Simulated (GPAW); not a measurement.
# TlCl (Fm-3m) in GPAW: single point with LDA

Aim: the single point of TlCl with LDA.

Program: GPAW 26.7.0. These are calculated values, not measurements. Logs are shortened: lines on timing, memory, paths and dates and some standing lists are left out, and cuts for length are marked. The log counts tension as positive stress, the text compression.

## Step 1: The cell of the first run

The structure is cubic, space group Fm-3m (No. 225). The conventional cell has a = 6.439 Å, b = 6.439 Å, c = 6.439 Å, α = 90.00°, β = 90.00°, γ = 90.00°. Tl (site symmetry m-3m) is surrounded by 6 Cl at 3.22 Å. Around Cl (site symmetry m-3m) lie 6 Tl at 3.22 Å.

The cell comes from a database or a generator and needn't be the stable form of this composition.

## Step 2: Single point, LDA (the cell as VASP's run set it)

run.py

```python
from ase.dft.bandgap import bandgap
from ase.io import read, write
from ase.units import GPa
from gpaw import GPAW, PW

atoms = read('TlCl.xyz')

calc = GPAW(mode=PW(600),
            xc='LDA',
            kpts={'size': (7, 7, 7), 'gamma': True},
            occupations={'name': 'methfessel-paxton', 'order': 0, 'width': 0.05},
            nbands=19,
            convergence={'density': 1e-05, 'energy': 1e-05},
            maxiter=150,
            txt='gpaw.txt')
atoms.calc = calc
energy = atoms.get_potential_energy()
forces = atoms.get_forces()
stress = atoms.get_stress()
calc.write('gs.gpw')
write('result.traj', atoms)
print(f'Energy: {energy:.6f} eV')
print('Forces (eV/A):')
print(forces.round(4))
print('Stress (GPa):', (stress / GPa).round(3))
print('Fermi level:', round(calc.get_fermi_level(), 4), 'eV')
print(f'Gap: {bandgap(calc)[0]:.4f} eV, direct: {bandgap(calc, direct=True)[0]:.4f} eV')
```

TlCl.xyz

```xyz
2
Lattice="4.5531323600 0.0000000000 0.0000000000 2.2765661800 3.9431282906 0.0000000000 2.2765661800 1.3143760969 3.7176170045" Properties=species:S:1:pos:R:3 pbc="T T T"
Tl     0.0000000000      0.0000000000      0.0000000000
Cl     4.5531323600      2.6287521938      1.8588085022
```

Potentials or basis: the program's PAW data sets (release 1.2.1) made for this functional, pw.

Run with:

```sh
$ OMP_NUM_THREADS=1 python run.py
```

gpaw.txt:

```text
__  _  _
 | _ |_)|_||  |
 |__||  | ||/\| - 26.7.0

Input parameters:
  mode=PW(ecut=600.0),
  convergence={'density': 1e-05, 'energy': 1e-05},
  kpts=MonkhorstPack(size=(7, 7, 7), gamma=True),
  maxiter=150,
  nbands=19,
  occupations=Occupations(name='methfessel-paxton', order=0, width=0.05),
  xc=XC(name='LDA')

Diagonalizing LCAO Hamiltonian
Converting LCAO to pw mode

                    Cl

       Tl

Atoms  # Å, Bohr magnetons
|   | symbol |        x |        y |        z |    initial magnetic moments |
|---|--------|----------|----------|----------|-----------------------------|
| 0 |     Tl | 0.000000 | 0.000000 | 0.000000 | ( 0.0000,  0.0000,  0.0000) |
| 1 |     Cl | 4.553132 | 2.628752 | 1.858809 | ( 0.0000,  0.0000,  0.0000) |

Unit cell  # Å
| periodic |        x |        y |        z |  lengths |    angles |
|----------|----------|----------|----------|----------|-----------|
|      yes | 4.553132 | 0.000000 | 0.000000 | 4.553132 | 60.000000 |
|      yes | 2.276566 | 3.943128 | 0.000000 | 4.553132 | 60.000000 |
|      yes | 2.276566 | 1.314376 | 3.717617 | 4.553132 | 60.000000 |

Number of symmetries: 48
Symmetry operations  # r_c * U_cc + t_c -> r_c
|    | kind |            matrix            |
|----|------|------------------------------|
|  0 |  σ   |  1, 0, 0,  1, 0,-1,  1,-1, 0 |
|  1 |  C2  |  1, 0, 0,  1,-1, 0,  1, 0,-1 |
|  2 |  E   |  1, 0, 0,  0, 1, 0,  0, 0, 1 |
|  3 |  σ   |  1, 0, 0,  0, 0, 1,  0, 1, 0 |
|  4 |  C4  |  1, 0,-1,  1, 0, 0,  1,-1, 0 |
|  5 |  S6  |  1, 0,-1,  1,-1, 0,  1, 0, 0 |
|  6 |  σ   |  1, 0,-1,  0, 1,-1,  0, 0,-1 |
|  7 |  C3  |  1, 0,-1,  0, 0,-1,  0, 1,-1 |
|  8 |  S6  |  1,-1, 0,  1, 0, 0,  1, 0,-1 |
|  9 |  C4  |  1,-1, 0,  1, 0,-1,  1, 0, 0 |
| 10 |  C3  |  1,-1, 0,  0,-1, 1,  0,-1, 0 |
| 11 |  σ   |  1,-1, 0,  0,-1, 0,  0,-1, 1 |
| 12 |  σ   |  0, 1, 0,  1, 0, 0,  0, 0, 1 |
| 13 |  C4  |  0, 1, 0,  0, 1,-1, -1, 1, 0 |
| 14 |  C3  |  0, 1, 0,  0, 0, 1,  1, 0, 0 |
| 15 |  S6  |  0, 1, 0, -1, 1, 0,  0, 1,-1 |
| 16 |  C2  |  0, 1,-1,  1, 0,-1,  0, 0,-1 |
| 17 |  σ   |  0, 1,-1,  0, 1, 0, -1, 1, 0 |
| 18 |  S4  |  0, 1,-1,  0, 0,-1,  1, 0,-1 |
| 19 |  C4  |  0, 1,-1, -1, 1, 0,  0, 1, 0 |
| 20 |  C3  |  0, 0, 1,  1, 0, 0,  0, 1, 0 |
| 21 |  σ   |  0, 0, 1,  0, 1, 0,  1, 0, 0 |
| 22 |  S6  |  0, 0, 1,  0,-1, 1, -1, 0, 1 |
| 23 |  C4  |  0, 0, 1, -1, 0, 1,  0,-1, 1 |
| 24 |  S4  |  0, 0,-1,  1, 0,-1,  0, 1,-1 |
| 25 |  C3  |  0, 0,-1,  0, 1,-1,  1, 0,-1 |
| 26 |  C2  |  0, 0,-1,  0,-1, 0, -1, 0, 0 |
| 27 |  S6  |  0, 0,-1, -1, 0, 0,  0,-1, 0 |
| 28 |  S4  |  0,-1, 1,  1,-1, 0,  0,-1, 0 |
| 29 |  C4  |  0,-1, 1,  0, 0, 1, -1, 0, 1 |
| 30 |  C2  |  0,-1, 1,  0,-1, 0,  1,-1, 0 |
| 31 |  σ   |  0,-1, 1, -1, 0, 1,  0, 0, 1 |
| 32 |  C3  |  0,-1, 0,  1,-1, 0,  0,-1, 1 |
| 33 |  S6  |  0,-1, 0,  0, 0,-1, -1, 0, 0 |
| 34 |  S4  |  0,-1, 0,  0,-1, 1,  1,-1, 0 |
| 35 |  C2  |  0,-1, 0, -1, 0, 0,  0, 0,-1 |
| 36 |  C2  | -1, 1, 0,  0, 1, 0,  0, 1,-1 |
| 37 |  S6  | -1, 1, 0,  0, 1,-1,  0, 1, 0 |
| 38 |  S4  | -1, 1, 0, -1, 0, 1, -1, 0, 0 |
| 39 |  C3  | -1, 1, 0, -1, 0, 0, -1, 0, 1 |
| 40 |  S6  | -1, 0, 1,  0, 0, 1,  0,-1, 1 |
| 41 |  C2  | -1, 0, 1,  0,-1, 1,  0, 0, 1 |
| 42 |  C3  | -1, 0, 1, -1, 1, 0, -1, 0, 0 |
| 43 |  S4  | -1, 0, 1, -1, 0, 0, -1, 1, 0 |
| 44 |  C2  | -1, 0, 0,  0, 0,-1,  0,-1, 0 |
| 45 |  i   | -1, 0, 0,  0,-1, 0,  0, 0,-1 |
| 46 |  σ   | -1, 0, 0, -1, 1, 0, -1, 0, 1 |
| 47 |  C2  | -1, 0, 0, -1, 0, 1, -1, 1, 0 |

BZ-sampling:
  Number of BZ points: 343
  Number of IBZ points: 20

[... 63 lines left out ...]
    |    p |        |      24.627 |    1.270 |
    |    d |        |      11.557 |    1.191 |

    Using partial waves for Tl as LCAO basis

  Cl:
    name:    Chlorine
    Z:       17.0
    valence: 7
    core:    10
    charge:  0.0  # [|e|]
    compensation charges:
      type: gauss
      rc: 0.25  # [Å]
      lmax: 2
    cutoffs:
      filter: 1.40  # [Å]
      core: 1.49  # [Å]
    projectors
    | kind |    occ | energy [eV] | rcut [Å] |
    |------|--------|-------------|----------|
    |   3s |  2.000 |     -20.688 |    0.794 |
    |   3p |  5.000 |      -8.701 |    0.794 |
    |    s |        |       6.523 |    0.794 |
    |    p |        |      18.511 |    0.794 |
    |    d |        |       0.000 |    0.794 |

    Using partial waves for Cl as LCAO basis

Reference energy: -562266.967151  # eV

eigensolver:
  PPCG
  Converge bands: occupied
  niter=2

density mixing:
  MSR1-Mixer
  Pratt-step length: 0.05
  Maximum mixing coefficient: 0.75
  Old densities: 10
  SVD Regularization: 0.005
  Good broyden scale: 1.0
  Trust region scale: 1.0
  Backstep threshold: 4.0
  History deletion threshold: 6.0
  Fourier metric: weight=20.0, sigma=0.015

occupation numbers:
  Methfessel-Paxton:
    width: 0.0500  # eV
    order: 0

poisson solver:
  ecut: 4800.0  # eV

xc functional:
  name: None

convergence criteria:
- Maximum integral of absolute [dens]ity change: 1e-05 electrons / valence electron
- Maximum [total energy] change in last 3 cyles: 1e-05 eV / valence electron
- Maximum integral of absolute [eigenst]ate change: 4e-08 eV^2 / valence electron
maximum number of iterations: 150

SCF iterations
|iter     | |      energy | eigst |  dens |
|---------|-|-------------|-------|-------|
|iter:   1| |   -7.460497 | -0.80 |       |
|iter:   2| |   -7.394837 | -2.45 | -1.32 |
|iter:   3| |   -7.168719 | -2.16 | -1.36 |
|iter:   4| |   -7.165157 | -4.03 | -1.86 |
|iter:   5| |   -7.164749 | -4.64 | -2.25 |
|iter:   6| |   -7.164757 | -6.13 | -3.22 |
|iter:   7| |   -7.164759c| -7.02 | -3.62 |
|iter:   8| |   -7.164759c| -7.49c| -4.77 |
|iter:   9| |   -7.164759c| -8.17c| -5.51c|

Converged in 9 steps
Energy contributions relative to reference atoms: (reference = -562266.967151)

Energy contributions:
  Kinetic:           7.082721
  Coulomb:          -8.534115
  Zero:              0.078163
  External:          0.000000
  Xc:               -5.791528
  Entropy:          -0.000000
  Spinorbit:         0.000000
  ----------------------------
  Free energy:      -7.164759
  Extrapolated:     -7.164759

dipole moment: (-37.857715, -21.857162, -15.455347)  # |e|*Ang

Fermi level: 2.721
Eigenvalues  # (at kpt = [0.000, 0.000, 0.000])
| band index |      eig [eV] | occ [0-2] |
|------------|---------------|-----------|
|          0 |       -11.997 |     2.000 |
|        ... |               |           |
|          2 |        -7.968 |     2.000 |
|          3 |        -7.968 |     2.000 |
|          4 |        -7.956 |     2.000 |
|          5 |        -7.956 |     2.000 |
|          6 |        -2.382 |     2.000 |
|          7 |        -0.079 |     2.000 |
[... 9 lines left out ...]
|         17 |        11.997 |     0.000 |
|         18 |        12.501 |     0.000 |

Gap: 2.441 eV
Transition (v -> c):
  (s=0, k=19, n=9, [0.43, 0.43, 0.43]) -> (s=0, k=19, n=10, [0.43, 0.43, 0.43])
No difference between direct/indirect transitions

Forces  # eV/Ang
|        x |       y |        z |
|----------|---------|----------|
|  0.00000 | 0.00000 |  0.00000 |  # Tl   0
| -0.00000 | 0.00000 | -0.00000 |  # Cl   1

Stress tensor  # eV/Ang^3
|        x |         y |         z |
|----------|-----------|-----------|
| 0.016589 |  0.000000 |  0.000000 |
| 0.000000 |  0.016589 | -0.000000 |
| 0.000000 | -0.000000 |  0.016589 |

# Writing to gs.gpw (mode='')
```

Run time: 13 s. Hardware: 1 thread of Arm Neoverse V2, shared host; peak memory 0.16 GiB.

What came out:

| Quantity | Value |
| --- | --- |
| Free energy | -7.1648 eV |
| Pressure | -2.7 GPa |
| Band gap on the k mesh | 2.44 eV, direct |

Caveat: spin-orbit coupling is left out, which as a rule narrows the gap of such compounds by several tenths of an eV; an odd mesh through Γ misses points on the zone boundary, where band edges often lie.
